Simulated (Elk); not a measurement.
Here is an Elk 11.2.3 (patched build) calculation.

File elk.in:

```
tasks
  0
  21

xctype
  3

rgkmax
  8.0

gmaxvr
  14.0

lmaxapw
  10

lmaxo
  10

nrmtscf
  1.5

nempty
  8

epspot
  1e-06

epsengy
  1e-05

maxscl
  120

stype
  3

swidth
  0.001837466

tforce
  .true.

plot1d
  8 80
  0.0 0.0 0.0
  0.5 0.0 0.0
  0.3333333333 0.3333333333 0.0
  0.0 0.0 0.0
  0.0 0.0 0.5
  0.5 0.0 0.5
  0.3333333333 0.3333333333 0.5
  0.0 0.0 0.5

sppath
  './'

avec
  7.26032777081 0.00000000000 0.00000000000
  -3.63016388541 6.28762828925 0.00000000000
  0.00000000000 0.00000000000 12.09991637598

atoms
  2
  'Te.in'
  2
  0.6666666667 0.3333333333 0.7500000000   0.000 0.000 0.000
  0.3333333333 0.6666666667 0.2500000000   0.000 0.000 0.000
  'Ti.in'
  2
  0.0000000000 0.0000000000 0.5000000000   0.000 0.000 0.000
  0.0000000000 0.0000000000 0.0000000000   0.000 0.000 0.000

ngridk
  8 8 4
```

Te.in

```
 'Te'                                       : spsymb
 'tellurium'                                : spname
  -52.0000                                  : spzn
   232600.5708                              : spmass
  0.277350E-06    2.5200    40.9670    600    : rminsp, rmt, rmaxsp, nrmt
  17                                        : nstsp
   1   0   1   2.00000  T                   : nsp, lsp, ksp, occsp, spcore
   2   0   1   2.00000  T
   2   1   1   2.00000  T
   2   1   2   4.00000  T
   3   0   1   2.00000  T
   3   1   1   2.00000  T
   3   1   2   4.00000  T
   3   2   2   4.00000  T
   3   2   3   6.00000  T
   4   0   1   2.00000  T
   4   1   1   2.00000  T
   4   1   2   4.00000  T
   4   2   2   4.00000  F
   4   2   3   6.00000  F
   5   0   1   2.00000  F
   5   1   1   2.00000  F
   5   1   2   2.00000  F
   1                                        : apword
    0.1500   0  F                           : apwe0, apwdm, apwve
   0                                        : nlx
   5                                        : nlorb
   0   2                                    : lorbl, lorbord
    0.1500   0  F                           : lorbe0, lorbdm, lorbve
    0.1500   1  F
   1   2                                    : lorbl, lorbord
    0.1500   0  F                           : lorbe0, lorbdm, lorbve
    0.1500   1  F
   2   2                                    : lorbl, lorbord
    0.1500   0  F                           : lorbe0, lorbdm, lorbve
    0.1500   1  F
   2   2                                    : lorbl, lorbord
    0.1500   0  F                           : lorbe0, lorbdm, lorbve
   -1.5022   0  T
   0   2                                    : lorbl, lorbord
    0.1500   0  F                           : lorbe0, lorbdm, lorbve
   -0.5594   0  T
```

Contents of Ti.in:

```
 'Ti'                                       : spsymb
 'titanium'                                 : spname
  -22.0000                                  : spzn
   87256.20317                              : spmass
  0.426401E-06    2.3200    49.1981    500    : rminsp, rmt, rmaxsp, nrmt
   9                                        : nstsp
   1   0   1   2.00000  T                   : nsp, lsp, ksp, occsp, spcore
   2   0   1   2.00000  T
   2   1   1   2.00000  T
   2   1   2   4.00000  T
   3   0   1   2.00000  F
   3   1   1   2.00000  F
   3   1   2   4.00000  F
   3   2   2   2.00000  F
   4   0   1   2.00000  F
   1                                        : apword
    0.1500   0  F                           : apwe0, apwdm, apwve
   0                                        : nlx
   5                                        : nlorb
   0   2                                    : lorbl, lorbord
    0.1500   0  F                           : lorbe0, lorbdm, lorbve
    0.1500   1  F
   1   2                                    : lorbl, lorbord
    0.1500   0  F                           : lorbe0, lorbdm, lorbve
    0.1500   1  F
   2   2                                    : lorbl, lorbord
    0.1500   0  F                           : lorbe0, lorbdm, lorbve
    0.1500   1  F
   0   2                                    : lorbl, lorbord
    0.1500   0  F                           : lorbe0, lorbdm, lorbve
   -2.2872   0  T
   1   2                                    : lorbl, lorbord
    0.1500   0  F                           : lorbe0, lorbdm, lorbve
   -1.4164   0  T
```

Potentials or basis: APW+lo.

Run with:

```sh
$ OMP_NUM_THREADS=4 elk
```

Task: Estimate the density of states at the Fermi level.

Result: 4.38 states/eV per cell.

Task: Estimate the band gap along the path.

Result: None (metal or under the smearing width).

Levels at the corners of the path, in eV from the Fermi level:
```csv
point,band 26,band 27,band 28,band 29,band 30,band 31
Γ,-0.87,-0.87,-0.57,-0.57,-0.44,-0.44
M,-3.01,-1.90,-0.09,0.54,0.68,0.79
K,-3.95,-0.16,0.40,0.40,0.42,0.42
Γ,-0.87,-0.87,-0.57,-0.57,-0.44,-0.44
A,-2.91,-0.05,-0.05,-0.05,-0.05,0.28
L,-3.46,-0.91,-0.91,0.82,0.82,1.05
H,-3.78,-0.29,-0.29,0.43,0.43,1.22
A,-2.91,-0.05,-0.05,-0.05,-0.05,0.28
```

Caveat: spin-orbit coupling is left out, which moves the levels of the heavy elements; some core charge leaks from the spheres.

The LDA band structure behind this (4 atoms in its input) took 46 s of wall time on 4 threads of Arm Neoverse V1. The host was shared with other jobs.
